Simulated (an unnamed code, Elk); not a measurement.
RaF$_{2}$ by two all-electron programs

```
Ra F
1.0
     0.00000    3.18400    3.18400
     3.18400    0.00000    3.18400
     3.18400    3.18400    0.00000
Ra F
1 2
Cartesian
  0.0000 0.0000 0.0000
  1.5920 1.5920 1.5920
  4.7760 4.7760 4.7760
```

Atoms are numbered in the order listed.

The cell is COD entry 1010655, as deposited and not checked against the literature; nothing was relaxed. It is an old determination, and later ones may differ.

No spin–orbit coupling, which matters for the heavy atoms here.

Methods: DFT, PBE, all-electron LAPW, scalar-relativistic (unnamed code); DFT, PBE, all-electron APW+lo, Dirac cores, scalar-relativistic bands (Elk 11.2.3 with local patches).

For LAPW: a Γ-centred 8×8×8 k mesh, Fermi–Dirac smearing of 0.03 eV, basis error target 0.5 meV/atom, no spin polarisation. Elk uses a Γ-centred 8×8×8 k mesh, Fermi–Dirac smearing of 0.0136 eV, R·Kmax = 8 on the mean sphere radius, lmax = 10; local orbitals for empty d or f shells were added to the species files.

Levels are in eV from the valence-band top of each run, named by the unnamed code's filling and matched by band index.

```csv
quantity,unnamed code,Elk,difference
band gap (eV),6.068,6.074,+0.006
"third level below zero at X (0.500, 0.000, 0.500)",-0.312,-0.318,-0.006
"highest filled level at X (0.500, 0.000, 0.500)",-0.135,-0.131,+0.004
"lowest empty level at X (0.500, 0.000, 0.500)",7.264,7.277,+0.013
"third level below zero at K (0.375, 0.375, 0.750)",-0.357,-0.355,+0.002
"highest filled level at K (0.375, 0.375, 0.750)",-0.187,-0.184,+0.003
"lowest empty level at K (0.375, 0.375, 0.750)",7.528,7.542,+0.014
"third level below zero at L (0.500, 0.500, 0.500)",-0.290,-0.291,-0.001
"highest filled level at L (0.500, 0.500, 0.500)",-0.132,-0.132,0.000
```

Task: How closely do the listed levels (all under 8 eV) agree, and where least?

Result: On average within 6 meV; the largest difference is 14 meV, for the lowest empty level at K (0.375, 0.375, 0.750). Mesh, smearing or basis can differ between the runs, so the differences give a measure of numerical error and don't rank the programs.

Wall time with 3 atoms in the input: unnamed code, 30 s on one thread (processor not recorded). Some hosts were shared with other jobs. The unnamed code was a development build.
